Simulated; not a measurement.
Computed with an electronic-structure code (plane waves, PAW, 500 eV cutoff): r²SCAN, scalar-relativistic, no spin polarisation, 12×12×12 k-mesh, Gaussian smearing of 0.05 eV; PAW files: the program's generated set soft_2.

The calculation on XC2, where X is one element, gave:

```json
{
  "Space group": "Immm (No. 71)",
  "Conventional cell": "a = 4.020 Å, b = 4.858 Å, c = 5.431 Å, α = 90.00°, β = 90.00°, γ = 90.00°",
  "Volume": "17.68 Å³/atom",
  "Band gap": "zero (metallic)",
  "Density of states at the Fermi level": "0.28 states/(eV·atom)",
  "f electrons (orthogonalised atomic orbitals)": "X 0.22",
  "Formation energy from the elements (0 K, uncorrected)": "-0.26 eV/atom",
  "Bulk modulus (Birch–Murnaghan)": "91 GPa",
  "Pressure derivative B0′": "4.3"
}
```

Sites: C on 4h, X on 2a.

**Question.** Which element is X?
A. Ba
B. Cs
C. Pr
D. La

**Answer.** D. X is La, so the compound is LaC2.

The chain of runs began from a structure of the Materials Project database, expanded in volume; all values here are this work's own. Such entries can be computed or ordered models and not known phases.

These numbers lack spin–orbit coupling. The cell is a metal with an odd number of electrons, and spin polarisation wasn't tried.

Wall times with 3 atoms in the input, where recorded: r2SCAN fixed-volume relaxation (5 runs), 52 to 80 s each; r2SCAN single point, 61 s. They ran on 2 threads of Intel Xeon Platinum 8375C (Ice Lake). The times give a sense of scale, and aren't a controlled comparison. The hosts were shared with other jobs. The program was a development build.
